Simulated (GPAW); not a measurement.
AgI:

```xyz
2
Lattice="0.0000 3.0845 3.0845 3.0845 0.0000 3.0845 3.0845 3.0845 0.0000" Properties=species:S:1:pos:R:3 pbc="T T T"
I     3.0845    3.0845    3.0845
Ag    0.0000    0.0000    0.0000
```

Measurements of this composition are mostly on another form, of space group No. 229.

Program: GPAW 26.7.0. Alike in all runs: task single point; no spin polarisation; cell as given; k mesh 8 × 8 × 8; cutoff (eV) 600.

Task: Order these runs on this cell by their pressure, lowest first.
A. level PBEsol; potentials or basis PAW data sets generated in the run's folder for this functional, pw; smearing gaussian 0.05 eV
B. level PBE; potentials or basis GPAW PAW data sets (gpaw-data 1.2.1), pw; smearing gaussian 0.02 eV
C. level LDA; potentials or basis the program's PAW data sets (release 1.2.1) made for this functional, pw; smearing gaussian 0.02 eV

Result: C (-5.0 GPa), A (-3.1 GPa), B (0.0 GPa).

Wall-clock times with 2 atoms in the input: LDA single point, 20 s; PBE single point, 21 s; PBEsol single point, 24 s. They ran on one thread of Arm Neoverse V1. This isn't a like-for-like benchmark. The hosts were shared, so the times are rough.
